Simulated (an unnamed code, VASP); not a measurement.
# AlHO2 in VASP and in the unnamed code

```xyz
16
Lattice="9.4210 0.0000 0.0000 0.0000 2.8450 0.0000 0.0000 0.0000 4.4010" Properties=species:S:1:pos:R:3 pbc="T T T"
Al    8.0738    0.7113    0.2222
Al    1.3472    2.1338    4.1788
Al    6.0577    2.1338    2.4227
Al    3.3633    0.7113    1.9783
H     0.8726    0.7113    1.8162
H     8.5484    2.1338    2.5848
H     3.8379    2.1338    4.0167
H     5.5831    0.7113    0.3843
O     1.8506    0.7113    3.0844
O     7.5704    2.1338    1.3166
O     2.8599    2.1338    0.8839
O     6.5611    0.7113    3.5171
O     0.5215    0.7113    0.8643
O     8.8995    2.1338    3.5367
O     4.1890    2.1338    3.0648
O     5.2320    0.7113    1.3362
```

Alike in both runs: functional PBE; k mesh 3 × 7 × 5; occupations fermi-dirac, width 0.02 eV; no spin polarisation.

The unnamed code relaxed the structure, and its values are those at the end. VASP's run is a single point on that final structure, the one shown.

|  | VASP | unnamed code |
| --- | --- | --- |
| version | VASP 6.6.1 | unnamed code |
| potentials or method | VASP PAW PBE potentials, release 64 (Al, H, O) | plane-wave PAW, scalar-relativistic |
| plane-wave cutoff (eV) | 520 | 420 |
| valence electrons in the cell | 64 | 64 |

VASP gave:

- gap on the k mesh at the Fermi level (eV): 5.88
- pressure (GPa): 4.3
- rms of the force components (eV/Å): 0.030

Problem. Estimate the unnamed code's values.

Solution. gap on the k mesh at the Fermi level (eV): 5.89; pressure (GPa): 4.5; rms of the force components (eV/Å): 0.005.

The unnamed code warned: «stress_scf_threshold_loose».

Caveats: an odd mesh through Γ misses points on the zone boundary, where band edges often lie.

Cost of the runs:

- unnamed code: 21 s of wall time on 1 thread of an AMD EPYC 7R13 (Zen 3), started by `dft run input.yaml --threads 1 --pin off --max-ram 2560MiB --backend cpu --events-out ev --progress --plain --runs-dir out`.

Each time is that of a single run on a host shared with other jobs, which can slow it. The unnamed code's time covers its whole relaxation, of 5 steps. The unnamed code was a development build.
